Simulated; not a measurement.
TiAs: relaxation of cell and atoms with PBEsol

The system is TiAs.

```
As Ti
1.0
     3.68019    0.00000    0.00000
    -1.84009    3.18714    0.00000
     0.00000    0.00000    6.02367
As Ti
2 2
Direct
  0.33333 0.66667 0.25000
  0.66667 0.33333 0.75000
  0.00000 0.00000 0.00000
  0.00000 0.00000 0.50000
```

The cell is a database's computed one.

```
Program             : unnamed code
Task                : relaxation of cell and atoms
Functional          : PBEsol
Potentials or basis : all-electron LAPW, scalar-relativistic
Basis error allowed : 0.002 eV/atom
k mesh              : 8 × 8 × 5
Occupations         : fermi-dirac, width 0.05 eV
Spin                : no spin polarisation
Target pressure     : 20 GPa
```

```
Relaxed volume                                         : 15.06 Å³/atom
Relaxed cell                                           : a = 3.388 Å, b = 3.388 Å, c = 6.061 Å, α = 90.00°, β = 90.00°, γ = 120.00°
Space group after relaxing (to 0.05 Å)                 : P6_3/mmc (No. 194)
Energy change on relaxing (the enthalpy is what falls) : +103.6 meV/atom
Ionic steps                                            : 7
Pressure after relaxing                                : 20.0 GPa
```

The path:
```tsv
step	energy change (eV)	largest force (eV/Å)	volume (Å³)
1	0.0000	0.0000	70.65
2	0.3604	0.0000	61.22
3	0.4264	0.0000	60.20
4	0.4189	0.0000	60.21
5	0.4148	0.0000	60.24
6	0.4146	0.0000	60.24
7	0.4142	0.0000	60.24
```

Final structure:
```cif
data_structure
_symmetry_space_group_name_H-M 'P 1'
_symmetry_Int_Tables_number 1
_cell_length_a 3.3878
_cell_length_b 3.3878
_cell_length_c 6.0608
_cell_angle_alpha 90.000
_cell_angle_beta 90.000
_cell_angle_gamma 120.000
_cell_volume 60.24
loop_
_atom_site_label
_atom_site_type_symbol
_atom_site_fract_x
_atom_site_fract_y
_atom_site_fract_z
_atom_site_occupancy
As1 As 0.33333 0.66667 0.25000 1
As2 As 0.66667 0.33333 0.75000 1
Ti1 Ti 0.00000 0.00000 0.00000 1
Ti2 Ti 0.00000 0.00000 0.50000 1
```

It took 51 s on 2 threads of Arm Neoverse V2, on a shared host, peak memory 0.42 GiB.
